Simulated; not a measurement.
Input and command of a plane-wave DFT calculation:

```yaml
crystal:
  lattice:
    - [0.0, 3.51072, 3.80328]
    - [3.51072, 0.0, 3.80328]
    - [3.51072, 3.51072, 0.0]
  atoms:
    - { symbol: Na, position: [0.25, 0.25, 0.25] }
    - { symbol: Na, position: [0.75, 0.75, 0.75] }
    - { symbol: Te, position: [0.0, 0.0, 0.0] }
basis:
  ecutwfc: 420
kpoints:
  mp_grid: { grid: [6, 6, 6] }
hamiltonian:
  xc: pbesol
scf:
  occupations: { method: gaussian, width: 0.05 }
output:
  forces: true
  stress: true
  eigenvalues: true
```

```bash
dft run input.yaml --threads 1 --pin off --max-ram 2560MiB --backend cpu --events-out ev --progress --plain --runs-dir out
```

Processor: Arm Neoverse V1, 1 thread, on a host shared with other jobs.

Task: Estimate time, memory and problem size.

Result: About 3.5 s on 1 thread of Arm Neoverse V1 (shared host), peak memory 0.35 GiB. It solves 21 bands at 30 k points (the mesh reduced by symmetry) with about 1841 plane waves, in 6 SCF iterations.
